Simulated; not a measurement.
Input for the program (plane-wave DFT, PAW):

```yaml
crystal:
  lattice:
    - [3.8453124039, 0.0, 0.0]
    - [-1.9226562019, 3.3301382272, 0.0]
    - [0.0, 0.0, 6.8348685847]
  atoms:
    - { symbol: "Y", position: [0.3333333333, 0.6666666667, 0.2913254393] }
    - { symbol: "Y", position: [0.6666666667, 0.3333333333, 0.7086745607] }
    - { symbol: Se, position: [0.0, 0.0, 0.0] }
    - { symbol: O, position: [0.3333333333, 0.6666666667, 0.6257746135] }
    - { symbol: O, position: [0.6666666667, 0.3333333333, 0.3742253865] }
basis:
  ecutwfc: 500
kpoints:
  mp_grid: { grid: [9, 9, 4] }
  band_path: { path: [VBM, CBM], npoints: 2 }
hamiltonian:
  xc: r2scan
scf:
  occupations: { method: gaussian, width: 0.02 }
output:
  forces: false
  stress: false
  eigenvalues: true
checkpoint:
  read: start.run
  write: ck
  compress: false
  write_wavefunctions: false
  write_every: 100000
```

It can be run as
```bash
dft run input.yaml --threads 1 --pin off --backend cpu --events-out ev --progress --plain --runs-dir out  # memory cap (--max-ram) not shown
```

Theory: DFT r2SCAN, scalar-relativistic, plane waves, PAW.

From the run's log, abridged:

```
Pseudopotentials: kind: paw
Pseudopotential: Y, paw, valence charge 11, recommended cutoff 500 eV (meta_gga)
Pseudopotential: Se, paw, valence charge 16, recommended cutoff 500 eV (meta_gga)
Pseudopotential: O, paw, valence charge 6, recommended cutoff 500 eV (meta_gga)
Functional definition: r2SCAN
Crystal: 5 atoms, lattice volume = 87.523 Å³
Basis set: ecut = 500 eV, 2203 PW (Γ), exchange–correlation on 120×120×200 points (64 copies of the dense FFT grid, shifted against one another)
Bands: 30, of which v1, the nominal top of the filled ones, is band 25 counted from 1 (24 counted from 0)
Symmetry: 12 space group operations
Space group: P-3m1 (ITA 164), of the structure as read, at distance tolerance 4.4e-5 Å
k-points: 43 of 324
Initial density: read from a saved state, or passed on in memory by an earlier SCF of this step, an earlier step, the calling program or the single point that the run made first
Stability of the state it starts from, as read at its close in the unpolarized treatment: not read negative (Ritz values of 1 − χ₀K, real part plus size of imaginary part, from 0.94 to 1.1, by its mixing steps under the symmetry group of the SCF that read it)
Initial wavefunctions: pseudopotential atomic-orbital guess
Functional: x = r2scan, c = r2scan; τ floored in thin density (d = 2e-4 eV/Å³)
SCF iter   1: F=—  HF=-14346.684648 eV  |F-HF|=—  |Δ(HF+E_count)|=         —  Δρ=4.98e-6  dr2=2.57e-8  dr2_τ=4.87e-10  ethr=3.48e-9  ⟨swp⟩=4.1  Hψ=9110  notcnv=0
SCF iter   2: F=-14346.684648 eV  HF=-14346.684648 eV  |F-HF|=8.00e-11  |Δ(HF+E_count)|=   3.62e-7  Δρ=2.05e-6  dr2=1.65e-9  dr2_τ=1.09e-9  ethr=5.15e-11  ⟨swp⟩=4.1  Hψ=3366  notcnv=0
SCF 1 converged in 2 iterations: F = -14346.684648 eV  dr2 = 1.65e-9
SCF converged after 2 iterations
Free energy (F): -14346.684648 eV
Harris-Foulkes:  -14346.684648 eV  (|F-HF|=8.00e-11)
Internal energy: -14346.684648 eV  (E = F + TS)
E sigma→0 (E₀):  -14346.684648 eV
Fermi energy:    11.185216 eV
--- Per-component energies (eV) ---
  E_band       = -560.137059
  E_kinetic    = 1085.431293
  E_local      = -4058.645057  (includes V_loc(G=0)·N_el)
  E_nonlocal   = -403.604351
  E_hartree    = 1753.351912
  E_xc         = -587.214614
  E_vxc        = -769.177125  (∫ρ·V_xc dr)
  E_paw        = -7926.919704  (= ΣΔE_a)
  E_vpaw       = 36.107440  (= ΣTr[D̂ρ^β])
  E_aug_tail   = 0.001901  (compensation charges beyond the density's cutoff)
  E_vtau       = 43.044892  (kinetic-family band-sum trace: ∫τ·v_τ [+ j·A + Jᵃ·Aᵃ] dr)
  E_ewald      = -4206.949469
  E_core_change = -2.136559  (= ΣΔE_core)
  E_smearing   =  0.000000  (= −TS)
--- Band table (eV; the first three rows and the last of 43) ---
  k-point 0: bands = ["-36.8389", "-36.8352", "-36.8352", "-36.8052", "-36.8052", "-33.0223", "-32.9763", "-12.9660", "-12.2941", "-12.2941", "-12.2267", "-12.2267", "-12.2220", "-8.3973", "-8.2898", "-2.3834", "5.8074", "5.8074", "5.9113", "6.1819", "6.2861", "6.2861", "8.9639", "9.8259", "9.8259", "12.7047", "14.0861", "14.0861", "14.9706", "15.4839"]
  k-point 1: bands = ["-36.8389", "-36.8352", "-36.8352", "-36.8052", "-36.8052", "-33.0215", "-32.9771", "-12.9455", "-12.2939", "-12.2939", "-12.2529", "-12.2269", "-12.2269", "-8.3979", "-8.2636", "-2.4244", "5.6985", "5.7585", "5.7585", "6.3323", "6.3323", "6.7085", "8.5274", "9.8666", "9.8666", "13.0252", "14.2475", "14.2475", "14.7829", "15.1518"]
  k-point 2: bands = ["-36.8389", "-36.8352", "-36.8352", "-36.8052", "-36.8052", "-33.0207", "-32.9779", "-12.9231", "-12.2936", "-12.2936", "-12.2855", "-12.2272", "-12.2272", "-8.3981", "-8.2379", "-2.4653", "5.6105", "5.7169", "5.7169", "6.3710", "6.3710", "7.5525", "7.6688", "9.9094", "9.9094", "13.5245", "14.2710", "14.5517", "14.5517", "14.7314"]
  k-point 42: bands = ["-36.8386", "-36.8355", "-36.8355", "-36.8048", "-36.8048", "-32.9688", "-32.9688", "-13.0945", "-13.0945", "-12.5228", "-12.4246", "-12.2859", "-12.2859", "-7.6513", "-7.6513", "-1.8746", "5.6560", "5.6560", "5.8315", "6.8945", "6.8945", "7.4588", "7.7145", "8.1928", "8.1928", "13.0976", "13.6910", "14.9337", "14.9337", "16.0698"]
```

Self-consistency was reached.

The run starts from the saved density of an earlier one, so iterations and time are fewer than from atoms.

Run time: the run behind this (5 atoms in its input, 2 SCF iterations) took 22 s of wall time on one thread (processor not recorded). The program was a development build.
